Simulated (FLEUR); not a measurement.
Runs of FLEUR MaX-R8.1 (later development tree) on LaN. The structure is tetragonal, space group P4/nmm (No. 129). Conventional cell: a = 4.458 Å, b = 4.458 Å, c = 3.756 Å, α = 90.00°, β = 90.00°, γ = 90.00°. La (site symmetry 4mm) is surrounded by 4 N at 2.44 Å. N (site symmetry -4m2) has 4 La at 2.44 Å as nearest neighbours. The cell comes from a database or a generator and needn't be the stable form of this composition.

| task | level | cell | gmax | muffin-tin radii | max iterations | mixing factor | mixer | kmax | gap on the mesh (eV) | largest force (eV/Å) |
| --- | --- | --- | --- | --- | --- | --- | --- | --- | --- | --- |
| single point | PBEsol | atoms moved at random, drawn with an rms of 0.05 Å | 13.7 1/bohr | La 2.51, N 1.63 bohr | 60 | 0.05 | Anderson | 4.42 1/bohr | 1.63 | 0.78 |
| band structure | r2SCAN | as given | 13.3 1/bohr | La 2.58, N 1.68 bohr | 80 | 0.05 | Anderson | 4.29 1/bohr | 1.99 | - |
| band structure | PBEsol | as given | 13.3 1/bohr | La 2.58, N 1.68 bohr | 60 | 0.05 | Anderson | 4.29 1/bohr | 1.62 | - |
| single point | PBEsol | as given | 13.7 1/bohr | La 2.51, N 1.63 bohr | 60 | 0.05 | Anderson | 4.42 1/bohr | 1.62 | (a) |

Alike in all rows: potentials or basis all-electron, FLAPW; no spin polarisation; k mesh 6 × 6 × 7; smearing fermi-dirac 0.05 eV.

Fill in the values left out.

(a) 0.14.

Caveats: spin-orbit coupling is left out, which moves the levels of the heavy elements; an odd mesh through Γ misses points on the zone boundary, where band edges often lie (some runs); the meta-GGA is that of a development version, with a GGA for the radial functions and cores and without core tails (some runs).

A k mesh can miss the band edges, and the runs leave out spin-orbit coupling on La.

Wall times with 4 atoms in the input: PBEsol band structure, 1.8 min on 4 MPI ranks of Intel Xeon at 2.5 GHz (Skylake/Cascade Lake); r2SCAN band structure, 2 min on 4 MPI ranks of Intel Xeon at 2.5 GHz (Skylake/Cascade Lake); PBEsol single point (2 runs), 61 s to 11 min each on 4 MPI ranks of Intel Xeon Platinum 8488C (Sapphire Rapids). Launch command of the longest: `inpgen -f crystal.txt -profile fastHighL; mpirun -n 4 fleur_MPI -pe_per_kpt 1`. This isn't a like-for-like benchmark. The hosts were shared with other jobs, which can slow a run.
